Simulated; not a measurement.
The cell comes from COD entry 1010462, which wasn't checked; take it as a given geometry. It is an old determination, and later ones may differ.

An input for TlF and the output that it gave: DFT, PBE, PAW with the program's default frozen-core files, scalar-relativistic.

```yaml
crystal:
  lattice:
    - [0.0, 2.7475, 3.04]
    - [2.59, 0.0, 3.04]
    - [2.59, 2.7475, 0.0]
  atoms:
    - { symbol: Tl, position: [0.0, 0.0, 0.0] }
    - { symbol: F, position: [0.5, 0.5, 0.5] }
kpoints:
  mp_grid: { grid: [9, 9, 9] }
  band_path:
    path:
      - [0.0, 0.0, 0.0]
      - [0.5, 0.0, 0.5]
      - [0.5, 0.2093056757, 0.7093056757]
      - [0.5, 0.7906943243, 0.2906943243]
      - [0.5, 0.5, 0.0]
      - [0.8271240139, 0.5, 0.3271240139]
      - [0.1728759861, 0.5, 0.6728759861]
      - [0.0, 0.5, 0.5]
      - [0.2116442312, 0.7116442312, 0.5]
    npoints: 8
scf:
  occupations: { method: fermi_dirac, width: 0.03 }
hamiltonian:
  xc: pbe
  pseudopotentials: { kind: paw }
output:
  forces: true
  stress: true
  eigenvalues: true
  efg: { contact_densities: true }
  populations: true
  bader: true
  dos: { projected: true, de: 0.2, e_range: [-14, 8] }
```

The log:

```
Tl: output.efg is read without spin–orbit coupling, which moves field gradients at and beside such atoms by some per cent and up to a factor of two; PAW files take it under magnetization.noncollinear and magnetization.spin_orbit
Engine: dft
Pseudopotentials: kind: paw
Pseudopotential: Tl, paw, valence charge 13, recommended cutoff 420 eV (normal)
Pseudopotential: F, paw, valence charge 7, recommended cutoff 420 eV (normal)
Functional definition: PBE
  parameter kappa = 0.804
  parameter beta = 0.06672455060314922
  exchange = pbe_x(kappa = kappa, mu = beta*pi^2/3)
  correlation = pbe_c(beta = beta)
Crystal: 2 atoms, lattice volume = 43.265 Å³
Basis set: ecut = 420 eV, 831 PW (Γ), exchange–correlation on 60×54×54 points (8 copies of the dense FFT grid, shifted against one another)
Bands: 14, of which v1, the nominal top of the filled ones, is band 10 counted from 1 (9 counted from 0)
Symmetry: 8 space group operations
Space group: Fmmm (ITA 69), of the structure as read, at distance tolerance 3.5e-5 Å
k-points: 125 of 729
Non-local potential: Tl, projectors of the file, l = 0: 2, l = 1: 2, l = 2: 2, l = 3: 1
Non-local potential: F, projectors of the file, l = 0: 2, l = 1: 2, l = 2: 1
PAW form: soft (Blöchl's): semilocal exchange-correlation on the pseudo side does not see the compensation charge
PAW one-centre angular grid: Tl, 590 points (default); XC on 64 Gauss nodes
PAW one-centre angular grid: F, 110 points (default); XC on 64 Gauss nodes
Initial density: superposition of atomic densities (neutral atoms: chi_scale 0, normalization atom), corrected by the library's trained network
Initial wavefunctions: pseudopotential atomic-orbital guess
Functional: x = pbe(κ = 0.804, μ = 0.2195149727645171), c = pbe(β = 0.06672455060314922)
SCF iter   1: F=—  HF=-12253.038001 eV  |F-HF|=—  |Δ(HF+E_count)|=         —  Δρ=1.72e-3  dr2=2.51e-4  ethr=1.77e-3  ⟨swp⟩=6.0  Hψ=9520  notcnv=0
preconditioner: auto → none  [insulator: Δε(μ)=2.267 eV  Ē_g=15.388 eV  σ=0.030 eV  W_gap=1.00  n_scr=12 (ndim 8)  ℏωp=25.2 eV  f_vac=0.039  D(μ)=0.00/eV (n_scr^D=0)  ε∞_Penn≈3.7]
SCF iter   2: F=—  HF=-12253.037308 eV  |F-HF|=—  |Δ(HF+E_count)|=   6.92e-4  Δρ=8.06e-4  dr2=5.31e-5  ethr=1.25e-6  ⟨swp⟩=2.0  Hψ=3917  notcnv=0
SCF iter   3: F=—  HF=-12253.037371 eV  |F-HF|=—  |Δ(HF+E_count)|=   6.24e-5  Δρ=3.42e-4  dr2=3.67e-5  ethr=2.65e-7  ⟨swp⟩=2.0  Hψ=3000  notcnv=0
SCF iter   4: F=—  HF=-12253.037363 eV  |F-HF|=—  |Δ(HF+E_count)|=   8.36e-6  Δρ=4.96e-5  dr2=5.41e-7  ethr=1.83e-7  ⟨swp⟩=2.0  Hψ=2961  notcnv=0
iter 5 did not close the SCF: its close was put off for the readings that it lacked (scf_convergence_deferred on its scf_iter line)
SCF iter   5: F=-12253.037363 eV  HF=-12253.037363 eV  |F-HF|=1.15e-7  |Δ(HF+E_count)|=   4.16e-7  Δρ=1.38e-5  dr2=3.18e-8  ethr=2.71e-9  ⟨swp⟩=2.1  Hψ=2355  notcnv=0
SCF iter   6: F=-12253.037363 eV  HF=-12253.037363 eV  |F-HF|=1.42e-10  |Δ(HF+E_count)|=   1.22e-7  Δρ=2.79e-6  dr2=3.19e-9  ethr=1.59e-10  ⟨swp⟩=2.0  Hψ=5781  notcnv=0
SCF 1 converged in 6 iterations: F = -12253.037363 eV  dr2 = 3.19e-9
  greatest PAW one-centre occupation: 0.970 electrons in one spin orbital (limit 2), on the Tl atom at site 0 (counted from 0), in its partial waves of l = 2
NSCF: frozen V_eff on 65 k-points
SCF converged after 6 iterations
Free energy (F): -12253.037363 eV
Harris-Foulkes:  -12253.037363 eV  (|F-HF|=1.42e-10)
Internal energy: -12253.037363 eV  (E = F + TS)
E sigma→0 (E₀):  -12253.037363 eV
Fermi energy:    6.760349 eV
--- Per-component energies (eV) ---
  E_band       = -47.345168
  E_kinetic    = 538.501851
  E_local      = -1544.503601  (includes V_loc(G=0)·N_el)
  E_nonlocal   = 391.512829
  E_hartree    = 573.617069
  E_xc         = -311.542700
  E_vxc        = -245.237549  (∫ρ·V_xc dr)
  E_paw        = -10362.143659  (= ΣΔE_a)
  E_vpaw       = -334.852533  (= ΣTr[D̂ρ^β])
  E_aug_tail   = 0.002081  (compensation charges beyond the density's cutoff)
  E_ewald      = -1538.481234
  E_smearing   = -0.000000  (= −TS)
  E_closure    = 0.000000  (closes the sum)
  Σ components = -12253.037363   (vs F -12253.037363, Δ=0.00e0)
--- Forces (eV/Å), atoms counted from 1 ---
  atom   1  Tl     0.00000000     0.00000000    -0.00000000
  atom   2  F      0.00000000    -0.00000000     0.00000000
  max |Σ_I F_I| component: 4.26e-29 eV/Å
--- Stress (GPa, compression-positive) ---
        7.792221      -0.000000       0.000000
       -0.000000       3.516144       0.000000
        0.000000       0.000000       0.114294
  P = ⅓ Tr σ = 3.8076 GPa (38.076 kbar)
--- PAW observables at the nuclei: V_zz in 10²¹ V/m², potentials from the cell's mean, atoms counted from 1 ---
  atom   1  Tl V_zz =   +14.693641   η = 0.9449   by run symmetry: allowed
            electrostatic potential = -17131.377264 V   contact ρ = 15284056.230231 e/Å³
  atom   2  F  V_zz =    -0.167518   η = 0.2557   by run symmetry: allowed
            electrostatic potential = -741.404613 V   contact ρ = 3129.426016 e/Å³
--- Band table (eV; the first three rows and the last of 125) ---
  k-point 0: bands = ["-15.6010", "-3.9481", "-3.8952", "-3.8939", "-3.8829", "-3.7014", "0.7124", "2.6988", "2.9123", "3.0921", "14.3466", "15.6296", "16.4659", "17.9673"]
  k-point 1: bands = ["-15.5916", "-3.9388", "-3.9029", "-3.8870", "-3.8763", "-3.7246", "0.6148", "2.8350", "3.0155", "3.1833", "13.4479", "14.7519", "15.8325", "17.3162"]
  k-point 2: bands = ["-15.5679", "-3.9491", "-3.9265", "-3.8709", "-3.8303", "-3.7765", "0.4614", "3.0032", "3.0856", "3.7614", "11.4051", "13.6190", "15.0359", "16.8756"]
  k-point 124: bands = ["-15.5468", "-3.9995", "-3.8410", "-3.7860", "-3.7316", "-3.6869", "1.9348", "2.0492", "2.6960", "3.5118", "8.8519", "12.4392", "13.5857", "16.1638"]
--- Löwdin populations: 2 sites ---
  site symbol       q [e]
     0     Tl     12.4643
     1      F      7.5026
  spilling = 0.001654 (of n_electrons = 20.000000)
--- Bader charges: 2 sites ---
  site symbol  charge [e]  shift [e]
     0     Tl      0.8046     0.0000
     1      F     -0.8046     0.0000
  estimated error of the sums over rays = 2.6e-4 e
```

Timing: the run behind this (2 atoms in its input) took 18 s (wall time) on one thread (processor not recorded). The program was a development build.
